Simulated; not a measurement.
How fast does H move in ZnO?

These are results of DFT PBE, scalar-relativistic, plane waves, PAW, not measurements. Settings: 420 eV cutoff, 3×3×3 k-mesh, Gaussian smearing of 0.02 eV, collinear spin.

Host crystal, relaxed:

```xyz
4
Lattice="3.2794 0.0000 0.0000 -1.6397 2.8400 0.0000 0.0000 0.0000 5.2932" Properties=species:S:1:pos:R:3 pbc="T T T"
Zn    1.6397    0.9467    2.6498
Zn    0.0000    1.8934    0.0032
O     1.6397    0.9467    4.6565
O     0.0000    1.8934    2.0099
```

In a supercell of 12 host sites, interstitial H hops to an equivalent place, moving 2.65 Å. Climbing-image nudged elastic band at fixed cell; the order of the saddle wasn't checked, and the small cell leaves errors of about a tenth of an eV. Zero-point motion and tunnelling, which matter for H, are left out.

```csv
image,path (Å),E − E(0) (eV)
0,0.00,0.000
1,0.47,0.084
2,0.94,0.223
3,1.40,0.290
4,1.80,0.218
5,2.20,0.075
6,2.60,0.000
```

Question: What are the barriers forward and back, and what attempt frequency does the shape suggest?

Answer: Forward 0.29 eV, back 0.29 eV, the ends being level. For a sinusoidal profile E_b sin²(πx/l), with the H atom alone moving, ν = (1/l)√(E_b/2m) = 1.4×10¹³ s⁻¹, within an order of magnitude of the customary 10¹³ s⁻¹; a true prefactor needs the vibrations at the minimum and at the saddle.

Question: With ν = 10¹³ s⁻¹, give the forward jump rate along this one path, the wait 1/k for that jump, the diffusivity D ≈ l²k and the distance √(Dt) covered in an hour at 300, 600 and 1000 K, taking the host as solid throughout.

Answer: k = ν exp(−E_b/k_BT):
```
T (K) k (1/s) wait (s) D (cm²/s)  √(Dt) in 1 h (nm)
  300   1.4×10⁸   7.3×10⁻⁹   9.6×10⁻⁸            1.9×10⁵
  600  3.7×10¹⁰  2.7×10⁻¹¹   2.6×10⁻⁵            3.1×10⁶
 1000  3.5×10¹¹  2.9×10⁻¹²   2.4×10⁻⁴            9.4×10⁶
```

D = l²k holds for six equivalent jumps in three dimensions (z l²k/6) and is a scale otherwise. Long-range transport needs a connected net of such jumps, and traps slow it. D is that of an interstitial already there. An error of 0.1 eV in the barrier changes k by a factor of 48 at 300 K and 3.2 at 1000 K.

Cost: 1 run of about 19 core-minutes, on Arm Neoverse V1 (shared hosts).